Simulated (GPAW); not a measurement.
NbIr in GPAW: convergence with plane-wave cutoff (eV)

Input of the first run (plane-wave cutoff (eV) 200); the others differ in this setting and in those tied to it:

File run.py:

```python
from ase.dft.bandgap import bandgap
from ase.io import read, write
from ase.units import GPa
from gpaw import GPAW, PW

atoms = read('NbIr.xyz')

calc = GPAW(mode=PW(200),
            xc='PBE',
            kpts={'size': (7, 7, 5), 'gamma': True},
            occupations={'name': 'fermi-dirac', 'width': 0.05},
            nbands=27,
            convergence={'density': 1e-05, 'energy': 1e-05},
            maxiter=100,
            txt='gpaw.txt')
atoms.calc = calc
energy = atoms.get_potential_energy()
forces = atoms.get_forces()
stress = atoms.get_stress()
calc.write('gs.gpw')
write('result.traj', atoms)
print(f'Energy: {energy:.6f} eV')
print('Forces (eV/A):')
print(forces.round(4))
print('Stress (GPa):', (stress / GPa).round(3))
print('Fermi level:', round(calc.get_fermi_level(), 4), 'eV')
print(f'Gap: {bandgap(calc)[0]:.4f} eV, direct: {bandgap(calc, direct=True)[0]:.4f} eV')
```

The input NbIr.xyz:

```xyz
2
Lattice="2.8503474350 0.0000000000 0.0000000000 0.0000000000 2.8503474350 0.0000000000 0.0000000000 0.0000000000 3.8610000000" Properties=species:S:1:pos:R:3 pbc="T T T"
Ir     0.0000000000      0.0000000000      0.0000000000
Nb     1.4251737175      1.4251737175      1.9305000000
```

Potentials or basis: GPAW PAW data sets (gpaw-data 1.2.1), pw.

Launch:

```sh
$ OMP_NUM_THREADS=1 python run.py
```

Hardware: 1 thread of Arm Neoverse V1, on a shared host.

**Question.** The values tried are 200, 250, 300, 350, 400, 500, 600, 800, 1000, loosest first. From which on does the pressure stay within 0.1 GPa of the tightest run that finished?

**Answer.** From 600 on.

```csv
plane-wave cutoff (eV),"energy less the tightest run, at zero smearing (meV/atom)",pressure (GPa),SCF cycles,CPU time (s),peak memory (GiB)
200,568.19,-1.73,10,7.1,0.12
250,312.29,-1.92,10,8,0.13
300,154.03,0.50,10,8.4,0.13
350,65.64,3.09,11,11,0.14
400,29.55,4.49,11,12,0.14
500,6.98,5.29,11,13,0.14
600,1.18,5.54,11,22,0.16
800,0.02,5.63,11,24,0.18
1000,0.00,5.63,11,37,0.19
```

Against the tightest run, the energy stays within 1 meV/atom from 800 on. The tightest run that finished is the yardstick and may itself not be fully converged.

Spin-orbit coupling is left out, which matters for the levels of Ir.
